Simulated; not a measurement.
Geometry optimisation: input, command and trajectory.

```yaml
crystal:
  lattice:
    - [3.9754087609, 0.0, 0.0]
    - [1.986098734, 3.4440312671, 0.0]
    - [0.0164400351, 0.028333768, 9.864078364]
  atoms:
    - { symbol: In, position: [0.33315194, 0.33416877, 0.8103707] }
    - { symbol: In, position: [0.66684806, 0.66583123, 0.1896293] }
    - { symbol: Se, position: [0.0, 0.0, 0.0] }
    - { symbol: Se, position: [0.3334388, 0.33118431, 0.32365472] }
    - { symbol: Se, position: [0.6665612, 0.66881569, 0.67634528] }
basis:
  ecutwfc: 420
kpoints:
  mp_grid: { grid: [10, 10, 4] }
hamiltonian:
  xc: pbesol
  dispersion: d3bj
scf:
  occupations: { method: gaussian, width: 0.01 }
output:
  forces: true
  stress: true
  eigenvalues: true
relax:
  adjacent_minimum: "off"
  f_tol: 0.005
  max_steps: 80
  cell: { stress_tol: 0.05 }
```

```bash
dft run input.yaml --threads 1 --pin off --max-ram 2560MiB --backend cpu --events-out ev --progress --plain --runs-dir out
```

Theory: DFT PBEsol+D3(BJ), scalar-relativistic, plane waves, PAW.

Of 9 frames 9 are shown, positions in Å and forces in eV/Å; the SCF threshold varies from step to step. Steps run on the plane waves of an earlier cell, with a Pulay correction in the pressure. The basis is chosen afresh for the last frame, the zero of the energies, and at times for earlier ones too; energy and pressure step there, also at an unchanged geometry. The mark taken_back stands on steps that the optimiser undid.

```xyz
5
Lattice="3.9754 0.0000 0.0000 1.9861 3.4440 0.0000 0.0164 0.0283 9.8641" Properties=species:S:1:pos:R:3:forces:R:3 pbc="T T T" step=1 free_energy_over_end_meV_per_atom=31.03 pressure_GPa=-2.86
In    2.0014    1.1738    7.9936    0.0026    0.0033    0.1232
In    3.9765    2.2985    1.8705   -0.0026   -0.0033   -0.1232
Se    0.0000    0.0000    0.0000    0.0000    0.0000    0.0000
Se    1.9886    1.1498    3.1926    0.0012    0.0014   -0.0057
Se    3.9893    2.3226    6.6715   -0.0012   -0.0014    0.0057
5
Lattice="3.8209 0.0005 -0.0002 1.9093 3.3103 -0.0005 0.0153 0.0261 9.4344" Properties=species:S:1:pos:R:3:forces:R:3 pbc="T T T" step=2 free_energy_over_end_meV_per_atom=10.56 pressure_GPa=1.41
In    1.9242    1.1286    7.5962    0.0014    0.0017   -0.1249
In    3.8212    2.2083    1.8375   -0.0014   -0.0017    0.1249
Se    0.0000    0.0000    0.0000    0.0000    0.0000    0.0000
Se    1.9111    1.1045    3.2401    0.0001    0.0008   -0.0038
Se    3.8343    2.2324    6.1936   -0.0001   -0.0008    0.0038
5
Lattice="3.8810 0.0005 -0.0006 1.9393 3.3622 -0.0012 0.0146 0.0250 9.2315" Properties=species:S:1:pos:R:3:forces:R:3 pbc="T T T" step=3 free_energy_over_end_meV_per_atom=1.13 pressure_GPa=-0.03
In    1.9536    1.1446    7.3900    0.0010    0.0009   -0.0204
In    3.8813    2.2430    1.8397   -0.0010   -0.0009    0.0204
Se    0.0000    0.0000    0.0000    0.0000    0.0000    0.0000
Se    1.9411    1.1222    3.2105    0.0008    0.0016   -0.0502
Se    3.8938    2.2655    6.0192   -0.0008   -0.0016    0.0502
5
Lattice="3.8963 0.0003 -0.0023 1.9468 3.3760 -0.0046 0.0105 0.0179 9.0926" Properties=species:S:1:pos:R:3:forces:R:3 pbc="T T T" step=4 free_energy_over_end_meV_per_atom=1.61 pressure_GPa=0.93 taken_back
In    1.9575    1.1422    7.2632   -0.0005    0.0022    0.2151
In    3.8961    2.2520    1.8225    0.0005   -0.0022   -0.2151
Se    0.0000    0.0000    0.0000    0.0000    0.0000    0.0000
Se    1.9489    1.1269    3.1425    0.0005    0.0043    0.2702
Se    3.9047    2.2672    5.9432   -0.0005   -0.0043   -0.2702
5
Lattice="3.8941 0.0005 -0.0010 1.9459 3.3737 -0.0021 0.0135 0.0232 9.1638" Properties=species:S:1:pos:R:3:forces:R:3 pbc="T T T" step=5 free_energy_over_end_meV_per_atom=0.09 pressure_GPa=0.01
In    1.9593    1.1468    7.3326    0.0005    0.0006   -0.0059
In    3.8942    2.2505    1.8280   -0.0005   -0.0006    0.0059
Se    0.0000    0.0000    0.0000    0.0000    0.0000    0.0000
Se    1.9477    1.1260    3.1855    0.0008    0.0018    0.0067
Se    3.9059    2.2713    5.9751   -0.0008   -0.0018   -0.0067
5
Lattice="3.9056 0.0004 -0.0025 1.9516 3.3840 -0.0051 0.0100 0.0169 8.9521" Properties=species:S:1:pos:R:3:forces:R:3 pbc="T T T" step=6 free_energy_over_end_meV_per_atom=0.31 pressure_GPa=0.32 taken_back
In    1.9616    1.1435    7.1258   -0.0002    0.0000    0.0775
In    3.9056    2.2577    1.8188    0.0002    0.0000   -0.0775
Se    0.0000    0.0000    0.0000    0.0000    0.0000    0.0000
Se    1.9538    1.1306    3.1661    0.0006    0.0015   -0.0309
Se    3.9133    2.2706    5.7785   -0.0006   -0.0015    0.0309
5
Lattice="3.9053 0.0005 -0.0031 1.9515 3.3835 -0.0063 0.0085 0.0142 9.0586" Properties=species:S:1:pos:R:3:forces:R:3 pbc="T T T" step=7 free_energy_over_end_meV_per_atom=-0.50 pressure_GPa=0.01
In    1.9593    1.1400    7.2335    0.0000   -0.0001    0.0053
In    3.9059    2.2583    1.8157    0.0000    0.0001   -0.0053
Se    0.0000    0.0000    0.0000    0.0000    0.0000    0.0000
Se    1.9546    1.1319    3.1683    0.0001    0.0004    0.0028
Se    3.9107    2.2664    5.8809   -0.0001   -0.0004   -0.0028
5
Lattice="3.9080 0.0010 -0.0032 1.9533 3.3848 -0.0065 0.0081 0.0139 9.0468" Properties=species:S:1:pos:R:3:forces:R:3 pbc="T T T" step=8 free_energy_over_end_meV_per_atom=-0.51 pressure_GPa=0.00
In    1.9603    1.1398    7.2234    0.0001    0.0001   -0.0019
In    3.9091    2.2598    1.8137   -0.0001   -0.0001    0.0019
Se    0.0000    0.0000    0.0000    0.0000    0.0000    0.0000
Se    1.9565    1.1332    3.1658    0.0000    0.0001   -0.0022
Se    3.9130    2.2663    5.8713    0.0000   -0.0001    0.0022
5
Lattice="3.9080 0.0010 -0.0032 1.9533 3.3848 -0.0065 0.0081 0.0139 9.0468" Properties=species:S:1:pos:R:3:forces:R:3 pbc="T T T" step=9 free_energy_over_end_meV_per_atom=0.00 pressure_GPa=-0.01
In    1.9603    1.1398    7.2234    0.0001    0.0001   -0.0017
In    3.9091    2.2598    1.8137   -0.0001   -0.0001    0.0017
Se    0.0000    0.0000    0.0000    0.0000    0.0000    0.0000
Se    1.9565    1.1332    3.1658    0.0000    0.0001   -0.0017
Se    3.9130    2.2663    5.8713    0.0000   -0.0001    0.0017
```

It took 12 min on 1 thread of Intel(R) Xeon(R) Platinum 8375C CPU @ 2.90GHz (Ice Lake) (shared host), peak memory 1.1 GiB.

The smearing is narrow for a metal on this mesh.